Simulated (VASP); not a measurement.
BiClO:

```
CELL_PARAMETERS angstrom
3.88551 0.00000 0.00000
0.00000 3.88551 0.00000
0.00000 0.00000 7.34890
ATOMIC_POSITIONS crystal
Bi 0.00000 0.50000 0.67096
Bi 0.50000 0.00000 0.32904
Cl 0.50000 0.00000 0.85280
Cl 0.00000 0.50000 0.14720
O 0.50000 0.50000 0.50000
O 0.00000 0.00000 0.50000
```

```yaml
Program: VASP 6.6.1
Task: relaxation of cell and atoms
Functional: PBE
Dispersion: rVV10
Potentials_or_basis: VASP PAW PBE potentials, release 64 (Bi_d, Cl, O)
Cutoff: 600 eV
k_mesh: 7 × 7 × 4
Occupations: fermi-dirac, width 0.05 eV
Spin: no spin polarisation
```

At the start: pressure 2.7 GPa; volume 18.49 Å³/atom.

Q: How do energy, volume and symmetry change on relaxing?

A: Over 5 steps the energy falls by 4.2 meV/atom and the volume is 18.93 Å³/atom (+2.4 %); space group P4/nmm (No. 129, to 0.05 Å).

The path:
```tsv
step	energy change (eV)	largest force (eV/Å)	pressure (GPa)	volume (Å³)
1	0.0000	0.3963	2.70	110.95
2	-0.0030	0.4514	-2.21	116.04
3	-0.0252	0.0574	0.05	113.53
4	-0.0252	0.0493	0.10	113.47
5	-0.0254	0.0194	0.08	113.61
```

Final structure:
```cif
data_structure
_symmetry_space_group_name_H-M 'P 1'
_symmetry_Int_Tables_number 1
_cell_length_a 3.9175
_cell_length_b 3.9175
_cell_length_c 7.4026
_cell_angle_alpha 90.000
_cell_angle_beta 90.000
_cell_angle_gamma 90.000
_cell_volume 113.61
loop_
_atom_site_label
_atom_site_type_symbol
_atom_site_fract_x
_atom_site_fract_y
_atom_site_fract_z
_atom_site_occupancy
Bi1 Bi 0.00000 0.50000 0.67197 1
Bi2 Bi 0.50000 0.00000 0.32803 1
Cl1 Cl 0.50000 0.00000 0.85283 1
Cl2 Cl 0.00000 0.50000 0.14717 1
O1 O 0.50000 0.50000 0.50000 1
O2 O 0.00000 0.00000 0.50000 1
```

The cell as given is a measured one (18.49 Å³/atom); PBE+rVV10 puts the equilibrium volume +2.4 % from it, thermal expansion not counted.

Timing: the VASP run behind this (6 atoms in its input) needed 6.8 min on one MPI rank of Intel Xeon Platinum 8488C (Sapphire Rapids). Launch command: `mpirun -np 1 vasp_std > vasp.out`. The host was shared with other jobs, which can slow a run.
